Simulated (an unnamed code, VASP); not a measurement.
## Cross-check of Si54BC53 (B_C) between VASP and the unnamed code

Aim: how closely do two programs agree when they are given the same cell, functional and k mesh? Of the first pair: The structure shown is the start of the unnamed-code relaxation below; VASP solves that cell, so the two are compared at the walk's first step.

Calculated with the unnamed code; plane waves, with VASP 6.6.1 beside it; r2SCAN.

### 1. Starting point

The cell holds 108 atoms: 54 Si, 53 C and 1 B. Its edges and angles: a = 9.236 Å, b = 9.236 Å, c = 15.108 Å, α = 90.0°, β = 90.0°, γ = 120.0°. It derives from SiC (SiC (P6_3mc)). Nearest the centre at fractional (0.556, 0.444, 0.542): B108 at 0.05 Å, Si47 at 1.84 Å, Si27 at 1.85 Å, Si53 at 1.87 Å, Si29 at 1.88 Å, C81 at 3.03 Å, C100 at 3.04 Å, C59 at 3.04 Å. The cell carries charge −1.

### 2. The unnamed code: relaxation, r2SCAN

The unnamed code runs on its PAW soft_1 files.

The two programs are compared at the cell with which this relaxation starts, whose forces are those of its first step.

input.yaml

```yaml
crystal:
  lattice:
    - [3.07866498, 0.0, 0.0]
    - [-1.53933249, 2.66620208, 0.0]
    - [0.0, 0.0, 15.1078644]
  atoms:
    - { symbol: Si, position: [0.33333333, 0.66666667, 0.8329854] }
    - { symbol: Si, position: [0.66666667, 0.33333333, 0.3329854] }
    - { symbol: Si, position: [0.66666667, 0.33333333, 0.66650102] }
    - { symbol: Si, position: [0.33333333, 0.66666667, 0.16650102] }
    - { symbol: Si, position: [0.0, 0.0, 0.49972248] }
    - { symbol: Si, position: [0.0, 0.0, 0.99972248] }
    - { symbol: C, position: [0.0, 0.0, 0.87436694] }
    - { symbol: C, position: [0.0, 0.0, 0.37436694] }
    - { symbol: C, position: [0.33333333, 0.66666667, 0.70799668] }
    - { symbol: C, position: [0.66666667, 0.33333333, 0.20799668] }
    - { symbol: C, position: [0.66666667, 0.33333333, 0.54152848] }
    - { symbol: C, position: [0.33333333, 0.66666667, 0.04152848] }
  supercell: [3, 3, 1]
  defects: [{ substitution: { at: 58, symbol: B } }]
total_charge: -1
basis:
  ecutwfc: 500
  xc_grid: 2
hamiltonian:
  xc: r2scan
  pseudopotentials: { kind: paw, paw: { folder: soft_1 } }
kpoints:
  mp_grid: { grid: [1, 1, 1], shift: [0.25, 0.25, 0.25] }
scf:
  occupations: { method: fixed }
  max_iter: 80
output:
  forces: true
  charged_corrections:
    epsilon: [7.09, 7.09, 7.35]
    static_epsilon: [10.43, 10.43, 10.95]
relax:
  f_tol: 0.02
  max_steps: 80
  random_displacement: { amplitude: 0.05, seed: 108 }
checkpoint:
  write: "../qm1.relax.run"
  compress: false
  write_wavefunctions: true
  write_every: 100000
```

The run is started by

```sh
$ dft run input.yaml --threads 4 --pin off --max-ram 15073MiB --backend cpu --events-out ev --progress --plain --runs-dir out
```

Numbers of over 12 decimals in the logs are rounded to 6 here.

Output:

```text
Engine: dft, x86_64-unknown-linux-gnu
Pseudopotentials: kind: paw
Pseudopotential: Si, paw, valence charge 4, recommended cutoff 500 eV (meta_gga), soft_1/Si.paw
Pseudopotential: C, paw, valence charge 4, recommended cutoff 500 eV (meta_gga), soft_1/C.paw
Pseudopotential: B, paw, valence charge 3, recommended cutoff 500 eV (meta_gga), soft_1/B.paw
Functional definition: r2SCAN
  parameter k0 = 0.174
  parameter k1 = 0.065
  parameter a1 = 4.9479
  exchange = r2scan_x(k0 = k0, k1 = k1, a1 = a1)
  correlation = r2scan_c
Crystal: 108 atoms, lattice volume = 1116.095 Å³
Basis set: ecut = 500 eV, 28399 PW (Γ), exchange–correlation on 144×144×240 points (8 copies of the dense FFT grid, shifted against one another)
Bands: 324, of which v1, the nominal top of the filled ones, is band 216 counted from 1 (215 counted from 0)
Symmetry: 1 space group operations
k-points: 1
Non-local potential: Si, projectors of the file, l = 0: 2, l = 1: 2, l = 2: 1
Non-local potential: C, projectors of the file, l = 0: 2, l = 1: 2, l = 2: 1
Non-local potential: B, projectors of the file, l = 0: 2, l = 1: 2, l = 2: 1
PAW form: soft (Blöchl's): semilocal exchange-correlation on the pseudo side does not see the compensation charge
PAW frozen core: Si, regenerated for the run's functional (the file was generated under x = pbe(κ = 0.804, μ = 0.219515), c = pbe(β = 0.066725))
PAW frozen core: C, regenerated for the run's functional (the file was generated under x = pbe(κ = 0.804, μ = 0.219515), c = pbe(β = 0.066725))
PAW frozen core: B, regenerated for the run's functional (the file was generated under x = pbe(κ = 0.804, μ = 0.219515), c = pbe(β = 0.066725))
PAW one-centre angular grid: Si, 302 points (default); XC on 160 Gauss nodes
PAW one-centre angular grid: C, 302 points (default); XC on 219 of its mesh's 2255 points in the sphere
PAW one-centre angular grid: B, 302 points (default); XC on 223 of its mesh's 2233 points in the sphere
Initial density: superposition of atomic densities (chi_scale 0.1, normalization cell, long waves kept (reshape's long-wave potential 0.20 eV rms))
Initial wavefunctions: pseudopotential atomic-orbital guess
Functional: x = r2scan, c = r2scan; τ floored in thin density (d = 2e-4 eV/Å³)
SCF iter   1: F=—  HF=-48084.059978 eV  |F-HF|=—  |Δ(HF+E_count)|=         —  Δρ=1.32e-1  dr2=2.42e2  dr2_τ=2.74e1  ethr=3.10e-3  ⟨swp⟩=5.0  Hψ=1114  notcnv=0  defer=103
preconditioner: auto → Resta (q_TF=auto, 2.329 Å⁻¹)  ε∞=3.9  [insulator: Δε(μ)=4.110 eV  Ē_g=13.646 eV  n_scr=244 (ndim 8)  ℏωp=23.1 eV  f_vac=0.000  ε∞_Penn≈3.9]
SCF iter   2: F=—  HF=-48023.986013 eV  |F-HF|=—  |Δ(HF+E_count)|=    6.01e1  Δρ=4.91e-2  dr2=2.63e1  dr2_τ=2.63e0  ethr=3.10e-3  ⟨swp⟩=3.0  Hψ=678  notcnv=0  defer=103
SCF iter   3: F=—  HF=-48025.143571 eV  |F-HF|=—  |Δ(HF+E_count)|=    1.16e0  Δρ=1.83e-2  dr2=2.50e0  dr2_τ=8.96e-2  ethr=3.10e-3  ⟨swp⟩=3.0  Hψ=427  notcnv=0  defer=106
SCF iter   4: F=—  HF=-48025.603538 eV  |F-HF|=—  |Δ(HF+E_count)|=   4.60e-1  Δρ=1.83e-3  dr2=3.35e-2  dr2_τ=5.01e-3  ethr=5.79e-4  ⟨swp⟩=3.0  Hψ=550  notcnv=0  defer=106
SCF iter   5: F=—  HF=-48025.608441 eV  |F-HF|=—  |Δ(HF+E_count)|=   4.90e-3  Δρ=4.97e-4  dr2=2.44e-3  dr2_τ=1.19e-4  ethr=7.75e-6  ⟨swp⟩=3.0  Hψ=388  notcnv=0  defer=106
SCF iter   6: F=—  HF=-48025.608944 eV  |F-HF|=—  |Δ(HF+E_count)|=   5.02e-4  Δρ=1.20e-4  dr2=2.55e-4  dr2_τ=1.73e-5  ethr=5.65e-7  ⟨swp⟩=3.0  Hψ=542  notcnv=0  defer=106
SCF iter   7: F=—  HF=-48025.608948 eV  |F-HF|=—  |Δ(HF+E_count)|=   4.46e-6  Δρ=3.11e-5  dr2=1.24e-5  dr2_τ=9.93e-7  ethr=5.90e-8  ⟨swp⟩=3.0  Hψ=437  notcnv=0  defer=106
SCF iter   8: F=-48025.608949 eV  HF=-48025.608949 eV  |F-HF|=1.25e-7  |Δ(HF+E_count)|=   1.09e-6  Δρ=7.04e-6  dr2=6.21e-7  dr2_τ=6.66e-8  ethr=2.31e-9  ⟨swp⟩=4.0  Hψ=923  notcnv=0
SCF 1 converged in 8 iterations: F = -48025.608949 eV  dr2 = 6.21e-7
  greatest PAW one-centre occupation: 0.667 electrons in one spin orbital (limit 2), on the C atom at site 55 (counted from 0), in its partial waves of l = 0
relax step   1: F+E_penalty+E_count = -48025.60894901 eV  Δ(F+E_penalty+E_count) = +0.000e0 eV  max|allowed force component| = 2.194e0 eV/Å  Δτ_max = 0.0000 Å  (8 SCF iters, dr2 threshold 1.00e-5 eV, accepted)
Initial density: handed on by an earlier stage of this run
Initial wavefunctions: those handed on with the density
iter 1 solved again at ethr=1.84e-4 eV; its pass at ethr=3.10e-3 eV (dr2=7.94e-1 eV) is discarded
SCF iter   1: F=—  HF=-48028.282242 eV  |F-HF|=—  |Δ(HF+E_count)|=         —  Δρ=7.62e-3  dr2=8.10e-1  dr2_τ=7.05e-1  ethr=1.84e-4  ⟨swp⟩=1.0  Hψ=1141  notcnv=0  defer=103
preconditioner: auto → Resta (q_TF=auto, 2.329 Å⁻¹)  ε∞=4.2  [insulator: Δε(μ)=2.595 eV  Ē_g=12.860 eV  n_scr=244 (ndim 8)  ℏωp=23.1 eV  f_vac=0.000  ε∞_Penn≈4.2]
[...]
- { symbol: Si, position: [0.223127, 0.111254, 0.666005] }
    - { symbol: Si, position: [0.111175, 0.222097, 0.166530] }
    - { symbol: Si, position: [0.000109365, -0.000101727, 0.500008] }
    - { symbol: Si, position: [0.000513523, -0.00052114, 0.999496] }
    - { symbol: C, position: [0.000686849, -0.000798401, 0.874406] }
    - { symbol: C, position: [-0.000506581, 0.000468878, 0.374299] }
    - { symbol: C, position: [0.111503, 0.221883, 0.707969] }
    - { symbol: C, position: [0.221883, 0.110794, 0.207711] }
    - { symbol: C, position: [0.219973, 0.109394, 0.541381] }
    - { symbol: C, position: [0.111313, 0.221838, 0.041587] }
    - { symbol: Si, position: [0.111729, 0.555232, 0.832744] }
    - { symbol: Si, position: [0.221588, 0.444277, 0.332849] }
    - { symbol: Si, position: [0.223068, 0.444761, 0.666054] }
    - { symbol: Si, position: [0.111188, 0.555501, 0.166394] }
    - { symbol: Si, position: [0.000120329, 0.334294, 0.499985] }
    - { symbol: Si, position: [0.000514807, 0.332867, 0.999505] }
    - { symbol: C, position: [0.000704529, 0.332527, 0.874411] }
    - { symbol: C, position: [-0.000530338, 0.333879, 0.374306] }
    - { symbol: C, position: [0.111425, 0.555226, 0.708220] }
    - { symbol: C, position: [0.221871, 0.444725, 0.207713] }
    - { symbol: C, position: [0.219738, 0.444232, 0.541432] }
    - { symbol: C, position: [0.111427, 0.555195, 0.041652] }
    - { symbol: Si, position: [0.111690, 0.888136, 0.832706] }
    - { symbol: Si, position: [0.221861, 0.778084, 0.333338] }
    - { symbol: Si, position: [0.222259, 0.777610, 0.666185] }
    - { symbol: Si, position: [0.111188, 0.888727, 0.166395] }
    - { symbol: Si, position: [-0.001139, 0.666571, 0.500003] }
    - { symbol: Si, position: [0.000702642, 0.666246, 0.999782] }
    - { symbol: C, position: [0.00120122, 0.666092, 0.875132] }
    - { symbol: C, position: [-0.000853547, 0.667020, 0.374257] }
    - { symbol: C, position: [0.111355, 0.888476, 0.708183] }
    - { symbol: C, position: [0.222061, 0.777861, 0.208035] }
    - { symbol: C, position: [0.222048, 0.777958, 0.541372] }
    - { symbol: C, position: [0.111413, 0.888567, 0.041633] }
    - { symbol: Si, position: [0.444472, 0.220726, 0.833253] }
    - { symbol: Si, position: [0.555677, 0.111577, 0.332830] }
    - { symbol: Si, position: [0.555090, 0.111111, 0.666037] }
    - { symbol: Si, position: [0.444609, 0.222330, 0.166668] }
    - { symbol: Si, position: [0.333426, 0.001125, 0.500006] }
    - { symbol: Si, position: [0.333716, -0.000715349, 0.999792] }
    - { symbol: C, position: [0.333739, -0.00134567, 0.875139] }
    - { symbol: C, position: [0.332938, 0.00079903, 0.374258] }
    - { symbol: C, position: [0.443828, 0.220038, 0.709955] }
    - { symbol: C, position: [0.555184, 0.110789, 0.207689] }
    - { symbol: C, position: [0.555686, 0.109121, 0.541366] }
    - { symbol: C, position: [0.444762, 0.221885, 0.041684] }
    - { symbol: Si, position: [0.444466, 0.555357, 0.833257] }
    - { symbol: Si, position: [0.555218, 0.444764, 0.334410] }
[...]
- { symbol: B, position: [0.555574, 0.444484, 0.541608] }
[...]
- { symbol: Si, position: [0.667411, 0.332597, 0.499340] }
    - { symbol: Si, position: [0.667172, 0.332802, 0.999685] }
[...]
- { symbol: C, position: [0.890901, 0.444326, 0.541373] }
    - { symbol: C, position: [0.778119, 0.555235, 0.041680] }
    - { symbol: Si, position: [0.778110, 0.888030, 0.832521] }
    - { symbol: Si, position: [0.888345, 0.778329, 0.332857] }
    - { symbol: Si, position: [0.888595, 0.776762, 0.666001] }
    - { symbol: Si, position: [0.777827, 0.888749, 0.166519] }
    - { symbol: Si, position: [0.667084, 0.668583, 0.499378] }
    - { symbol: Si, position: [0.667147, 0.666174, 0.999686] }
    - { symbol: C, position: [0.667412, 0.665970, 0.874811] }
    - { symbol: C, position: [0.667294, 0.669483, 0.372932] }
    - { symbol: C, position: [0.777962, 0.888358, 0.707962] }
    - { symbol: C, position: [0.889122, 0.778046, 0.207697] }
    - { symbol: C, position: [0.890633, 0.780063, 0.541370] }
    - { symbol: C, position: [0.778155, 0.888683, 0.041576] }
```

Run time: 3.2 min. Hardware: 4 threads of Intel Xeon Platinum 8259CL at 2.50GHz (Skylake/Cascade Lake), shared host; peak memory 3.1 GiB.

The column dr2 measures how far the density is from self-consistency, as an energy; F and HF (Harris–Foulkes) agree once it is small.

### 3. VASP: single point, r2SCAN, start cell, pair 1

The same cell, functional and mesh now go to VASP, with its own data sets.

Lines of VASP's logs that name or quote its potential files are left out.

INCAR

```
SYSTEM = Si54BC53
PREC = Accurate
ENCUT = 580
EDIFF = 1E-06
NELM = 120
ISMEAR = 0
SIGMA = 0.01
LREAL = Auto
ALGO = Normal
METAGGA = R2SCAN
LASPH = .TRUE.
NELECT = 432
NBANDS = 296
LORBIT = 11
LWAVE = .FALSE.
LCHARG = .FALSE.
ISIF = 2
ISYM = 0
GGA_COMPAT = .FALSE.
EFERMI = MIDGAP
LMIXTAU = .TRUE.
NCORE = 2
```

POSCAR

```
Si54BC53
1.0
    9.2359949282      0.0000000000      0.0000000000
   -4.6179974641      7.9986062370      0.0000000000
    0.0000000000      0.0000000000     15.1078644027
Si C B
54 53 1
Direct
    0.1059335091      0.2217700119      0.8343017692
    0.2253180301      0.1143370448      0.3302994961
    0.2173295896      0.1113530250      0.6652590818
[... 1 atom line left out ...]
    0.0030510649      0.9970633634      0.4987726127
[... 2 atom lines left out ...]
    0.2191667360      0.4383406179      0.3336995796
    0.2198172752      0.4407584141      0.6691517564
[... 1 atom line left out ...]
    0.9941046364      0.3310624278      0.4987027153
[... 5 atom lines left out ...]
    0.9959271496      0.6625528052      0.4975566897
[... 1 atom line left out ...]
    0.4455132126      0.2267553804      0.8308274198
    0.5555446087      0.1057051660      0.3327553032
    0.5511428001      0.1076397530      0.6687139049
[... 1 atom line left out ...]
    0.3341043549      0.9993843927      0.5029492453
[... 1 atom line left out ...]
    0.4407426717      0.5550068185      0.8304401380
    0.5558876901      0.4410043319      0.3354474772
    0.5574149547      0.4426591202      0.6638123518
[... 1 atom line left out ...]
    0.3362817891      0.3372487556      0.4972146824
[... 2 atom lines left out ...]
    0.5526716792      0.7732563420      0.3352387780
    0.5599294214      0.7809693108      0.6642177036
[... 1 atom line left out ...]
    0.3355161329      0.6677793408      0.5028236816
[... 5 atom lines left out ...]
    0.6627055609      0.0017354273      0.5009032249
[... 1 atom line left out ...]
    0.7796257753      0.5557529485      0.8361156589
    0.8870749574      0.4446732211      0.3298952696
    0.8925966427      0.4448384999      0.6690116307
[... 1 atom line left out ...]
    0.6662080949      0.3383279436      0.5005563194
[... 2 atom lines left out ...]
    0.8950285298      0.7804887270      0.3335674630
    0.8914957217      0.7835621375      0.6652584861
[... 1 atom line left out ...]
    0.6655948282      0.6623205147      0.4974409883
[... 3 atom lines left out ...]
    0.1049479387      0.2182380215      0.7079558510
[... 1 atom line left out ...]
    0.2270988929      0.1136170444      0.5394583763
[... 5 atom lines left out ...]
    0.2204657470      0.4422030408      0.5384635302
[... 2 atom lines left out ...]
    0.9964056835      0.6613951035      0.3726876182
[... 5 atom lines left out ...]
    0.3371520789      0.0005194655      0.3768455189
    0.4465465685      0.2192679509      0.7099251565
[... 1 atom line left out ...]
    0.5588843698      0.1146360969      0.5389685652
[... 2 atom lines left out ...]
    0.3281212241      0.3317517979      0.3760833331
    0.4450185360      0.5525910226      0.7053681259
[... 3 atom lines left out ...]
    0.3305847374      0.6656638472      0.3714031878
[... 2 atom lines left out ...]
    0.5564223092      0.7833167197      0.5405283488
[... 3 atom lines left out ...]
    0.7833265074      0.2273499840      0.7074935752
[... 4 atom lines left out ...]
    0.6683361843      0.3289695632      0.3740990023
    0.7736738265      0.5575831423      0.7081069644
[... 1 atom line left out ...]
    0.8827201677      0.4410125834      0.5420198237
[... 2 atom lines left out ...]
    0.6692121163      0.6728519745      0.3747094129
    0.7776879592      0.8942566727      0.7080346179
[... 1 atom line left out ...]
    0.8917639250      0.7809196771      0.5442762644
[... 1 atom line left out ...]
    0.5591944473      0.4498967562      0.5430480299
```

KPOINTS

```
Points of the shifted mesh
1
Reciprocal
 0.2500000000  0.2500000000  0.2500000000 1
```

PAW data sets: Si, C and B (PBE family, release 64).

The run is started by

```sh
$ mpirun -np 8 vasp_std
```

Output:

```text
[banner, memory and clock lines left out]
running    8 mpi-ranks, on    1 nodes
[...]
|                                                                             |
|               ----> ADVICE to this user running VASP <----                  |
|                                                                             |
|     You enforced a specific xc type in the INCAR file but a different       |
|     [... a line on the potential file left out ...]
|     I HOPE YOU KNOW WHAT YOU ARE DOING!                                     |
|                                                                             |

 LDA part: xc-table for (None), standard interpolation
 POSCAR, INCAR and KPOINTS ok, starting setup
[...]
entering main loop
       N       E                     dE             d eps       ncg     rms          rms(c)
DAV:   1     0.122068731701E+04    0.12207E+04   -0.21781E+05   592   0.149E+03
DAV:   2    -0.103095098753E+04   -0.22516E+04   -0.21208E+04   720   0.255E+02
DAV:   4    -0.119352201971E+04   -0.35218E+01   -0.35061E+01   720   0.101E+01
DAV:   5    -0.119362104630E+04   -0.99027E-01   -0.98838E-01   728   0.159E+00BRMIX: very serious problems
 the old and the new charge density differ
 old charge density:   431.00000 new  432.00000
    0.676E+01
DAV:   6    -0.108978595579E+04    0.10384E+03   -0.29254E+02   680   0.234E+01    0.378E+01
DAV:   7    -0.103077573523E+04    0.59010E+02   -0.20439E+01   728   0.810E+00    0.150E+01
DAV:   8    -0.108425772922E+04   -0.53482E+02   -0.14338E+01   624   0.768E+00    0.106E+01
DAV:   9    -0.105635307317E+04    0.27905E+02   -0.41472E+00   640   0.432E+00    0.495E+00
[...]
DAV:  25    -0.103142006687E+04   -0.58626E-05   -0.36850E-06   584   0.531E-03    0.122E-02
DAV:  26    -0.103142007337E+04   -0.64967E-05   -0.33466E-06   504   0.548E-03    0.713E-03
DAV:  27    -0.103142007315E+04    0.22186E-06   -0.15675E-06   344   0.254E-03
   1 F= -.10314201E+04 E0= -.10314201E+04  d E =0.000000E+00
```

OUTCAR, selected parts (step 3):

```text
  FREE ENERGIE OF THE ION-ELECTRON SYSTEM (eV)
  ---------------------------------------------------
  free  energy   TOTEN  =     -1031.4200731496 eV

  energy  without entropy=    -1031.4200731496  energy(sigma->0) =    -1031.42007315
```

The run ends at a pressure of 2.75 GPa, with forces up to 2.3 eV/Å.

### 4. Comparison

Known differences besides the potentials themselves: VASP keeps PBE cores, the unnamed code makes them for the functional; fixed occupations in the unnamed code, narrow Gaussian smearing in VASP; the cutoff is 500 eV in the unnamed code and 580 eV in VASP (PREC = Accurate, projectors in real space). Total energies have different zeros and are not compared.

Forces on 9 of the 108 atoms, those with the largest forces and the largest differences (eV/Å; atoms numbered as in POSCAR):

```
atom        unnamed x, y, z           VASP x, y, z
 Si7  -1.405, -1.368, 0.400  -1.401, -1.364, 0.397
Si29  -0.257, -0.437, 1.186  -0.256, -0.439, 1.173
Si34   0.170, -1.814, 0.214   0.173, -1.801, 0.212
Si39  -0.142, 1.857, -1.296  -0.141, 1.852, -1.284
Si45  -1.690, 0.512, -1.196  -1.681, 0.509, -1.187
Si53   -0.288, 2.194, 0.793   -0.289, 2.193, 0.788
 C66   1.069, -0.959, 1.413   1.061, -0.957, 1.410
 C71  -0.438, -1.575, 1.212  -0.435, -1.569, 1.206
 C98    1.642, 0.294, 1.139    1.638, 0.289, 1.139
```

The forces differ by 4.0 meV/Å r.m.s., which is 0.5 % of the r.m.s. force of 0.803 eV/Å (both taken over all components). The cell carries a charge of -1 e against a uniform background, so its pressure also hangs on how the neutralising background is counted, and in a defect's cell a gap may be the spacing between its levels.

### 5. The unnamed code: relaxation, r2SCAN

This run makes the geometry at which the two programs are then compared.

The structure compared here is the end of the unnamed-code relaxation.

This is the run of step 2 again, met here at its other cell.

[end of part 1 of 2]

[Lines on the potential files, build, host, timing and source positions are cut from VASP's logs without a mark.]

[Logs are printed without paths, hosts, clocks, repeated set-up lines and the standing remarks that a program may print on its own settings, such as how far it seeks lower states.]

[Hosts, paths, dates, database ids (printed as entryN), source tags and the programs' standing remarks are cut or masked in the printed files.]

[VASP runs that did not converge can be left out without a line of their own.]
